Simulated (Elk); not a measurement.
Momentum density of ThTe (Pm-3m)

```
Th Te
1.0
     3.83800    0.00000    0.00000
     0.00000    3.83800    0.00000
     0.00000    0.00000    3.83800
Th Te
1 1
Direct
  0.50000 0.50000 0.50000
  0.00000 0.00000 0.00000
```

Computed, not measured; unless marked otherwise by PBEsol, all-electron APW+lo in Elk 11.2.3 with local patches, scalar-relativistic. k mesh 8×8×8, Fermi-Dirac smearing of 0.027 eV, RKmax 7.5. Cell and positions are as listed in the database, not relaxed. This phase needn't be the one found at ambient conditions.

The momentum density of the 38 electrons in bands (cores left out) is summed up to 8 bohr⁻¹ and integrated over planes: J(p) = ∬ ρ(p) d²p⊥, in electrons a cell per bohr⁻¹, impulse approximation, no correlation correction.

(1) What are the directional profiles (Cartesian directions)?

(2) How many electrons have |p| along the first direction under 4 bohr⁻¹?

Results:

(1) 

| p (bohr⁻¹) | J[100] | J[110] | J[111] |
| --- | --- | --- | --- |
| 0.00 | 13.690 | 13.010 | 13.040 |
| 0.25 | 12.614 | 12.602 | 12.575 |
| 0.50 | 11.008 | 11.372 | 11.313 |
| 0.75 | 8.616 | 8.842 | 8.731 |
| 1.00 | 6.046 | 5.837 | 6.036 |
| 1.25 | 4.171 | 4.183 | 4.153 |
| 1.50 | 3.583 | 3.586 | 3.575 |
| 1.75 | 3.206 | 3.189 | 3.176 |
| 2.00 | 2.843 | 2.855 | 2.870 |
| 2.25 | 2.497 | 2.506 | 2.488 |
| 2.50 | 2.159 | 2.153 | 2.159 |
| 2.75 | 1.793 | 1.793 | 1.812 |
| 3.00 | 1.450 | 1.459 | 1.464 |
| 3.25 | 1.148 | 1.148 | 1.131 |
| 3.50 | 0.887 | 0.883 | 0.880 |
| 3.75 | 0.656 | 0.657 | 0.666 |
| 4.00 | 0.475 | 0.480 | 0.480 |

(2) Twice the area under J[100] is 34.88 (the cutoff trims the planes, and the coarse grid in p adds an error of a per cent or so) of 38; the rest lies at higher momentum, in the tails that orthogonality to the cores and any tightly bound shells give, or beyond the cutoff.

Known limits: no spin-orbit coupling on heavy atoms; this read-out of Elk was held against a second program or published values on a few crystals only; momentum cutoff trims the tails of tight shells; anisotropy of a metal carries mesh noise.

Cost: the Elk run behind this (2 atoms in its input, one SCF iteration) took 2 min (wall time) on one thread of Arm Neoverse V1. Launch command: `OMP_NUM_THREADS=1 elk`. The host was shared with other jobs.
